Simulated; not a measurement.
## AlTlF4: reading a single point

```
Tl Al F
1.0
     3.65779    0.00000    0.00000
     0.00000    3.65779    0.00000
     0.00000    0.00000    6.43958
Tl Al F
1 1 4
Cartesian
  0.0000 0.0000 0.0000
  1.8289 1.8289 3.2198
  1.8289 0.0000 3.2198
  0.0000 1.8289 3.2198
  1.8289 1.8289 1.3523
  1.8289 1.8289 5.0873
```

Single point with PBE, spin-orbit coupling. Cutoff 420 eV, PAW datasets, 7×7×4 Γ-centred k mesh, fermi-dirac filling (width 0.0503 eV).

The state carries no moments; the state need not be the lowest.

- Stress: The pressure is 0.0 GPa (compression positive), so with the atoms held at these fractions the cell is close to zero pressure; the forces are large, so a full relaxation may end otherwise. The principal stresses -3.7, 1.8, 1.8 GPa differ, so its shape would change too.
- Forces: The largest is on F5 (and as large on other atoms): 1.07 eV/Å, components (0.00, 0.00, 1.07). It makes 0° with the line to a nearest neighbour, Al2 at 1.87 Å, pointing towards it.
- Electronic structure: The gap is 3.96 eV, indirect (the least direct gap found is 4.04 eV).
- Band edges: Within 0.7 eV of the edges, the states project mainly on F p (49 %) and Tl s (47 %) below the gap and on Tl p (82 %) above it.
- Formation energy: -2.93 eV an atom against the elements' usual phases (free molecules for gases, crystals otherwise, with no correction for O₂ or N₂), so it is bound against them; other compounds may still compete. Relaxing would lower it.

Origin: a database entry at a rescaled volume.

Cost: the run behind this (6 atoms in its input) needed 62 s (wall time) on 2 threads (processor not recorded). The program was a development build.
